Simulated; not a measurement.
## MoPt: the effect of functional

MoPt:

```xyz
2
Lattice="2.7639 0.0000 0.0000 -1.3819 2.3936 0.0000 0.0000 0.0000 4.4347" Properties=species:S:1:pos:R:3 pbc="T T T"
Pt    0.0000    1.5957    2.2173
Mo    1.3819    0.7979    0.0000
```

The cell comes from a database or a generator and needn't be the stable form of this composition.

The cell isn't the ideal one: volume scaled by 0.94.

Alike in all runs:

* Program: an electronic-structure code
* Task: single point
* Potentials or basis: built-in PAW
* k mesh: 11 × 11 × 6
* Occupations: fermi-dirac, width 0.05 eV
* Spin: no spin polarisation

```csv
functional,cutoff,pressure (GPa)
LDA,420 eV (not typed: the program's choice for these potentials),1.2
PBEsol,420 eV (not typed: the program's choice for these potentials),6.6
r2SCAN,500 eV (not typed: the program's choice for these potentials),?
```

Task: What does the run with functional r2SCAN give?

Result: Pressure 11.7 GPa.

Caveats: the PAW data sets come from PBE, with cores solved anew for the run's functional, which leaves a small shift of forces and pressure.

Wall times with 2 atoms in the input: PBEsol single point, 2.3 s; LDA single point, 2.5 s; r2SCAN single point, 7 s. They ran on 2 threads of Intel Xeon at 2.7 GHz. Each time covers all that its run computed. The hosts were shared, so the times are rough. The program was a development build.
